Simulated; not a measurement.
# GaAs (Imm2): relaxation of cell and atoms with BLYP

Aim: the relaxation of cell and atoms of GaAs with BLYP.

Everything below comes from runs of the program. Logs are shortened: lines on timing, memory, paths and dates and some standing lists are left out, and cuts for length are marked.

## (1) The structure

The structure is orthorhombic, space group Imm2 (No. 44). The conventional cell has a = 4.956 Å, b = 5.263 Å, c = 2.970 Å, α = 90.00°, β = 90.00°, γ = 90.00°. Around As (site symmetry mm2) lie 4 Ga at 2.67 to 2.69 Å and 2 As at 2.97 Å. Ga (site symmetry mm2) is surrounded by 4 As at 2.67 to 2.69 Å and 2 Ga at 2.97 Å.

Measurements of this composition are mostly on another form, of space group No. 216.

## (2) Relaxation of cell and atoms, BLYP

input.yaml

```yaml
crystal:
  lattice:
    - [-2.47805, 2.631704, 1.484833]
    - [2.47805, -2.631704, 1.484833]
    - [2.47805, 2.631704, -1.484833]
  atoms:
    - { symbol: As, position: [0.952416, 0.952416, 0.0] }
    - { symbol: Ga, position: [0.602063, 0.102063, 0.5] }
kpoints:
  mp_grid: { grid: [10, 10, 10] }
scf:
  occupations: { method: tetrahedron }
hamiltonian:
  xc: blyp
  pseudopotentials: { kind: all_electron, lapw: { basis_error: 0.001 } }
output:
  forces: true
  stress: true
relax:
  f_tol: 0.01
  max_steps: 60
  cell: {}
```

Potentials or basis: all-electron LAPW, scalar-relativistic.

On the command line:

```bash
dft run input.yaml --threads 1 --pin off --max-ram 3072MiB --backend cpu --events-out ev --progress --plain --runs-dir out
```

Output:

```text
Warning: relax: with tetrahedron occupations the Hellmann–Feynman forces and the energy need not agree along the walk (scf.occupations.method in the input reference, under Limitations); prefer a smearing scheme for the relaxation and re-run the relaxed geometry with tetrahedron occupations for the final energies/DOS
Warning: output.forces, output.stress, relax.cell or npt_langevin: where a Kohn–Sham band that disperses or a degenerate level is filled in part under the method tetrahedron, the forces or the stress that this run publishes need not agree with its energy (scf.occupations.method in the input reference, under Limitations); prefer a smearing scheme for the forces or the stress
Warning: RAYON_NUM_THREADS=1 ignored (pool sized by the plan → 1); use --threads N
The last accepted step is kept in <dir> (removed where the run ends without a failure and the disk answers)
LAPW: plane waves up to 8.485 Å⁻¹, error target 1.0e-3 eV per atom; small_component_spin mean_spin; Ga in spheres of 1.308 Å, 21 of its electrons in bands, Dirac shells []; As in spheres of 1.281 Å, 23 of its electrons in bands, Dirac shells [] (how accurate: hamiltonian.pseudopotentials.lapw.basis_error, Limitations)
Engine: dft, x86_64-unknown-linux-gnu
Pseudopotentials: kind: all_electron
Pseudopotential: As, LAPW, valence charge 23, lapw/all_electron/scalar/gaussian/As, Koelling and Harmon's equation, gaussian nucleus
Pseudopotential: Ga, LAPW, valence charge 21, lapw/all_electron/scalar/gaussian/Ga, Koelling and Harmon's equation, gaussian nucleus
Functional definition: BLYP
  parameter beta = 0.0042
  parameter a = 0.04918
  parameter b = 0.132
  parameter c = 0.2533
  parameter d = 0.349
  exchange = b88_x(beta = beta)
  correlation = lyp_c(a = a, b = b, c = c, d = d)
davidson cushion auto → on  (no smearing: the cushion is to keep the highest requested band from converging to the state above it; pin scf.eigensolver.cushion to override)
Crystal: 2 atoms, lattice volume = 38.733 Å³
Basis set: ecut = 274.319461342783 eV, 401 PW (Γ), FFT grids on a1+a2, a2, a3, exchange–correlation at level 2
Bands: 27, of which v1, the nominal top of the filled ones, is band 22 counted from 1 (21 counted from 0)
Symmetry: 4 space group operations
Space group: Imm2 (ITA 44), of the structure as read, at distance tolerance 3.4e-5 Å
k-points: 171 of 1000 (time reversal used)
Non-local potential: As, projectors of the file, none
Non-local potential: Ga, projectors of the file, none
Initial density: superposition of atomic densities (chi_scale 0.1, normalization cell, long waves kept (reshape's long-wave potential 0.00 eV rms))
Initial wavefunctions: plane waves of lowest kinetic energy (no species holds an atomic orbital)
Functional: x = b88, c = lyp
iter 1 solved again at ethr=5.10e-4 eV; its pass at ethr=1.00e-1 eV (dr2=2.25e-1 eV) is discarded
SCF iter   1: F=—  HF=-114444.040133 eV  |F-HF|=—  |Δ(HF+E_count)|=         —  Δρ=1.93e-2  dr2=2.25e-1  ethr=5.10e-4  ⟨swp⟩=2.6  Hψ=29289  notcnv=0
preconditioner: auto → Kerker (q_TF=auto, 2.787 Å⁻¹)  [metal: no gap  n_scr=16 (ndim 8)  ℏωp=25.3 eV  f_vac=0.000]
SCF iter   2: F=—  HF=-114443.991271 eV  |F-HF|=—  |Δ(HF+E_count)|=   4.89e-2  Δρ=1.21e-2  dr2=8.07e-2  ethr=5.10e-4  ⟨swp⟩=2.0  Hψ=14172  notcnv=0
SCF iter   3: F=—  HF=-114443.989497 eV  |F-HF|=—  |Δ(HF+E_count)|=   1.77e-3  Δρ=7.18e-3  dr2=3.00e-2  ethr=1.83e-4  ⟨swp⟩=2.0  Hψ=14172  notcnv=0
SCF iter   4: F=—  HF=-114443.984984 eV  |F-HF|=—  |Δ(HF+E_count)|=   4.51e-3  Δρ=3.19e-3  dr2=5.24e-3  ethr=6.82e-5  ⟨swp⟩=2.1  Hψ=14185  notcnv=0
iter 5 solved again at ethr=5.11e-7 eV; its pass at ethr=1.19e-5 eV (dr2=2.25e-4 eV) is discarded
SCF iter   5: F=—  HF=-114443.986394 eV  |F-HF|=—  |Δ(HF+E_count)|=   1.41e-3  Δρ=5.91e-4  dr2=2.25e-4  ethr=5.11e-7  ⟨swp⟩=2.0  Hψ=25157  notcnv=0
SCF iter   6: F=—  HF=-114443.986295 eV  |F-HF|=—  |Δ(HF+E_count)|=   9.93e-5  Δρ=3.41e-4  dr2=4.61e-5  ethr=5.11e-7  ⟨swp⟩=2.5  Hψ=14272  notcnv=0
SCF iter   7: F=—  HF=-114443.986305 eV  |F-HF|=—  |Δ(HF+E_count)|=   1.01e-5  Δρ=1.38e-4  dr2=8.52e-6  ethr=1.05e-7  ⟨swp⟩=3.0  Hψ=15402  notcnv=0
SCF iter   8: F=—  HF=-114443.986308 eV  |F-HF|=—  |Δ(HF+E_count)|=   2.89e-6  Δρ=2.87e-5  dr2=4.45e-7  ethr=1.94e-8  ⟨swp⟩=3.0  Hψ=15646  notcnv=0
SCF iter   9: F=-114443.986308 eV  HF=-114443.986308 eV  |F-HF|=6.46e-9  |Δ(HF+E_count)|=   1.67e-7  Δρ=8.84e-6  dr2=4.08e-8  ethr=1.01e-9  ⟨swp⟩=3.0  Hψ=14929  notcnv=0
SCF 1 converged in 9 iterations: F = -114443.986308 eV  dr2 = 4.08e-8
[... 18 lines left out ...]
Crystal: 2 atoms, lattice volume = 43.020 Å³
Basis set: ecut = 255.7787485105797 eV, 401 PW (Γ), FFT grids on a1+a2, a2, a3, exchange–correlation at level 2
iter 1 solved again at ethr=1.48e-7 eV; its pass at ethr=1.00e-1 eV (dr2=6.53e-5 eV) is discarded
SCF iter   1: F=—  HF=-114444.057072 eV  |F-HF|=—  |Δ(HF+E_count)|=         —  Δρ=3.83e-4  dr2=7.71e-5  ethr=1.48e-7  ⟨swp⟩=4.4  Hψ=28481  notcnv=0
[... 42 lines left out ...]
SCF 6 converged in 6 iterations: F = -114444.060504 eV  dr2 = 2.06e-8
relax step   6: F+E_penalty+E_count = -114444.06050351 eV  Δ(F+E_penalty+E_count) = -3.196e-4 eV  max|allowed force component| = 1.009e-3 eV/Å  Δτ_max = 0.0242 Å  P = -0.008 GPa  Ω = 43.164 Å³  (6 SCF iters, accepted)
Crystal: 2 atoms, lattice volume = 43.107 Å³
Basis set: ecut = 255.43500767545504 eV, 401 PW (Γ), FFT grids on a1+a2, a2, a3, exchange–correlation at level 2
iter 1 solved again at ethr=1.27e-7 eV; its pass at ethr=1.00e-1 eV (dr2=5.59e-5 eV) is discarded
SCF iter   1: F=—  HF=-114444.060782 eV  |F-HF|=—  |Δ(HF+E_count)|=         —  Δρ=2.86e-4  dr2=5.28e-5  ethr=1.27e-7  ⟨swp⟩=4.7  Hψ=28898  notcnv=0
SCF iter   2: F=—  HF=-114444.060768 eV  |F-HF|=—  |Δ(HF+E_count)|=   1.40e-5  Δρ=1.90e-4  dr2=2.32e-5  ethr=1.20e-7  ⟨swp⟩=2.0  Hψ=14199  notcnv=0
SCF iter   3: F=—  HF=-114444.060758 eV  |F-HF|=—  |Δ(HF+E_count)|=   9.39e-6  Δρ=7.31e-5  dr2=4.21e-6  ethr=5.28e-8  ⟨swp⟩=2.3  Hψ=14261  notcnv=0
iter 4 solved again at ethr=9.53e-10 eV; its pass at ethr=9.57e-9 eV (dr2=4.19e-7 eV) is discarded
SCF iter   4: F=—  HF=-114444.060753 eV  |F-HF|=—  |Δ(HF+E_count)|=   5.37e-6  Δρ=2.61e-5  dr2=4.19e-7  ethr=9.53e-10  ⟨swp⟩=2.0  Hψ=24705  notcnv=0
SCF iter   5: F=-114444.060752 eV  HF=-114444.060752 eV  |F-HF|=2.58e-9  |Δ(HF+E_count)|=   9.97e-7  Δρ=1.19e-5  dr2=4.94e-8  ethr=9.51e-10  ⟨swp⟩=3.0  Hψ=14959  notcnv=0
SCF 7 converged in 5 iterations: F = -114444.060752 eV  dr2 = 4.94e-8
relax step   7: F+E_penalty+E_count = -114444.06075211 eV  Δ(F+E_penalty+E_count) = -2.486e-4 eV  max|allowed force component| = 2.172e-4 eV/Å  Δτ_max = 0.0075 Å  P = -0.000 GPa  Ω = 43.107 Å³  (5 SCF iters, accepted)
Basis set: ecut = 255.43500767545504 eV, 393 PW (Γ), FFT grids on a1+a2, a2, a3, exchange–correlation at level 2
iter 1 solved again at ethr=1.70e-10 eV; its pass at ethr=1.00e-1 eV (dr2=7.47e-8 eV) is discarded
SCF iter   1: F=—  HF=-114444.060792 eV  |F-HF|=—  |Δ(HF+E_count)|=         —  Δρ=1.52e-5  dr2=7.31e-8  ethr=1.70e-10  ⟨swp⟩=5.0  Hψ=35390  notcnv=0  reapply=90
SCF iter   2: F=-114444.060793 eV  HF=-114444.060793 eV  |F-HF|=2.15e-7  |Δ(HF+E_count)|=   6.72e-7  Δρ=9.89e-6  dr2=3.79e-8  ethr=1.66e-10  ⟨swp⟩=3.0  Hψ=15347  notcnv=0  defer=4
SCF 8 converged in 2 iterations: F = -114444.060793 eV  dr2 = 3.79e-8
relax step   8: F+E_penalty+E_count = -114444.06079304 eV  Δ(F+E_penalty+E_count) = -4.093e-5 eV  max|allowed force component| = 5.432e-4 eV/Å  Δτ_max = 0.0000 Å  P = -0.001 GPa  Ω = 43.107 Å³  stress off target by 8.11e-3 GPa  SCF on the basis re-selected at this cell (its energy is not comparable with the rows above)  (2 SCF iters)
basis re-selected at this cell: Δ(F+E_penalty+E_count) = -4.093e-5 eV, ΔP = -0.000 GPa vs the last step (what re-selecting the basis moved, after the strain that the cell walked since its last selection, with what the two solves' SCF thresholds leave and, on support functions, any second-order correction that the steps lacked; it is no measure of the basis error at this ecutwfc). This SCF's stress stands 8.11e-3 GPa from its target on what of the cell is left free (relax.cell.stress_tol is 5.00e-2 GPa) and its largest allowed force component is 5.43e-4 eV/Å (relax.f_tol is 1.00e-2 eV/Å): within both
SCF converged after 2 iterations
Stability not checked: this state was not tested for a lower state beside it, because cold or Methfessel-Paxton smearing, or corrected tetrahedra, fill the levels in a way that the test cannot read (fill_not_monotonic; see scf.lower_state_search)
Free energy (F): -114444.060793 eV
Harris-Foulkes:  -114444.060793 eV  (|F-HF|=2.15e-7)
Internal energy: -114444.060793 eV  (E = F + TS)
E sigma→0 (E₀):  -114444.060793 eV
Entropy (-TS):   0.000000 eV (0.000 meV/atom)
Fermi energy:    10.666804 eV
--- Per-component energies (eV) ---
  E_band       = -2071.430285
  E_kinetic    = 116865.295417
  E_xc         = -4360.954526
  E_electrostatic = -226948.401685  (all electrons and nuclei)
  E_smearing   = 0.000000  (= −TS)
  E_closure    = 0.000000  (closes the sum)
  E_atoms      = -114438.061329  (free atoms, spherical and without spin; not in F)
  Σ components = -114444.060793   (vs F -114444.060793, Δ=0.00e0)
  Basis errors (estimates in eV, not in F): energy 4.0e-4 per atom: plane waves 3.6e-4 (2.0e-4 summed), levels above the bands 0.0e0, relativity 2.2e-7, radial functions 4.0e-5, core shells 1.3e-10; eigenvalues (radial functions only) 3.8e-6; not estimated: angular momenta, meshes, grids; target (lapw.basis_error) 1.0e-3; muffin-tin radii Ga 1.355 Å, As 1.328 Å
--- Forces (eV/Å), atoms counted from 1 ---
  atom   1  As     0.00000000     0.00000000     0.00053634
  atom   2  Ga     0.00000000     0.00000000    -0.00055002
  max |Σ_I F_I| component: 1.37e-5 eV/Å
--- Stress (GPa, compression-positive) ---
        0.002243       0.000000       0.000000
        0.000000       0.004094       0.000000
        0.000000       0.000000      -0.008114
  P = ⅓ Tr σ = -0.0006 GPa (-0.006 kbar)
--- Band table (eV; the first three rows and the last of 171) ---
  k-point 0: bands = ["-174.2839", "-132.9641", "-117.7982", "-117.7486", "-117.7486", "-83.8283", "-83.7777", "-83.7777", "-24.9512", "-24.9286", "-24.9286", "-24.9004", "-24.8962", "-4.3743", "-4.2544", "-4.2536", "-4.2509", "-4.2508", "-1.9591", "7.4749", "8.9581", "8.9599", "13.8705", "15.4313", "18.1889", "18.1922", "18.3566"]
  k-point 1: bands = ["-174.2839", "-132.9641", "-117.7982", "-117.7486", "-117.7486", "-83.8283", "-83.7777", "-83.7777", "-24.9512", "-24.9286", "-24.9285", "-24.9004", "-24.8961", "-4.3729", "-4.2571", "-4.2528", "-4.2507", "-4.2490", "-1.8758", "6.6129", "9.0546", "9.6772", "13.7882", "15.8126", "17.3230", "17.8649", "18.8112"]
  k-point 2: bands = ["-174.2839", "-132.9641", "-117.7982", "-117.7486", "-117.7486", "-83.8283", "-83.7777", "-83.7777", "-24.9512", "-24.9286", "-24.9284", "-24.9005", "-24.8958", "-4.3695", "-4.2628", "-4.2537", "-4.2473", "-4.2457", "-1.6343", "5.2960", "9.3319", "10.6390", "13.5631", "16.2730", "16.2894", "17.7349", "18.6928"]
  k-point 170: bands = ["-174.2839", "-132.9641", "-117.7982", "-117.7486", "-117.7486", "-83.8283", "-83.7778", "-83.7777", "-24.9513", "-24.9280", "-24.9280", "-24.9015", "-24.8939", "-4.3743", "-4.3657", "-4.2407", "-4.2406", "-4.2120", "0.3015", "5.0592", "5.9722", "5.9743", "12.8395", "15.5904", "20.6586", "20.6587", "23.9535"]
--- Relaxed structure (7 steps of the walk, 7 accepted, 1 SCFs on fresh bases) ---
  F+E_penalty+E_count = -114444.06079304 eV   max|allowed force component| = 5.432e-4 eV/Å   (the final SCF, on the basis selected at the relaxed cell)
  cell:  # Å, volume = 43.1071 Å³
    - [-2.6098364676159753, 2.608577294504299, 1.5829675571137232]
    - [2.6098364676159753, -2.608577294504299, 1.5829675571137232]
    - [2.6098364676159753, 2.608577294504299, -1.5829675571137232]
  atoms:
    - { symbol: As, position: [0.9018821810217728, 0.9018821810217728, 5.0282379714618624e-20] }
    - { symbol: Ga, position: [0.6525968189782272, 0.15259681897822722, 0.5] }
```

Run time: 7.8 min. Hardware: 1 thread of AMD EPYC 7R43 (Zen 3), shared host; peak memory 0.59 GiB.

Results:

| Item | Value |
| --- | --- |
| Free energy | -114444.0608 eV |
| Relaxed volume | 21.55 Å³/atom |
| Relaxed cell | a = 4.015 Å, b = 4.015 Å, c = 4.015 Å, α = 98.92°, β = 98.97°, γ = 133.56° |
| Space group after relaxing (to 0.05 Å) | I-4m2 (No. 119) |
| Energy gained by relaxing | 37.2 meV/atom |
| Ionic steps | 8 |
| Pressure after relaxing | 0.0 GPa |
| Band gap on the k mesh | none (metal or under the smearing width) |

Step by step:
```csv
step,energy change (eV),largest force (eV/Å),volume (Å³)
1,0.0000,0.0275,38.73
2,-0.0696,0.0377,42.99
3,-0.0708,0.0320,43.02
4,-0.0734,0.0063,43.11
5,-0.0739,0.0057,43.15
6,-0.0742,0.0010,43.16
7,-0.0744,0.0002,43.11
8,-0.0745,0.0006,43.11
```

Final structure:
```xyz
2
Lattice="-2.6098 2.6086 1.5830 2.6098 -2.6086 1.5830 2.6098 2.6086 -1.5830" Properties=species:S:1:pos:R:3 pbc="T T T"
As    0.0000    0.0000    2.8553
Ga    0.0000    2.6086    0.4831
```

Caveat: with tetrahedron occupations forces and stress needn't match the slope of the energy.
